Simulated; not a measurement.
Crystal: PbS.

```xyz
2
Lattice="4.0897 0.0000 0.0000 -2.0448 3.5418 0.0000 0.0000 0.0000 3.7882" Properties=species:S:1:pos:R:3 pbc="T T T"
Pb    0.0000    0.0000    0.0000
S     2.0448    1.1806    1.8941
```

Measurements of this composition are mostly on another form, of space group No. 225.

Base run:

- Program: an electronic-structure code
- Functional: PBEsol
- Potentials or basis: all-electron LAPW, scalar-relativistic
- Cutoff: 170 eV (chosen from the basis error)
- Basis error allowed: 0.001 eV/atom
- k mesh: 8 × 8 × 7
- Occupations: fermi-dirac, width 0.05 eV
- Spin: no spin polarisation

Its results: pressure -2.8 GPa.

Problem. After a change of settings the same cell gave: pressure 0.0 GPa. Which change was it?
A. functional from PBEsol to r2SCAN
B. functional from PBEsol to LDA
C. functional from PBEsol to PBE

Solution. C.

PBE binds less tightly than PBEsol, so the same cell stands under more pressure.

Timing: 4 timed runs behind this (inputs of 2 atoms) needed 25 to 27 s of wall time each, on one thread of Intel Xeon at 2.7 GHz. The hosts were shared with other jobs. The program was a development build.
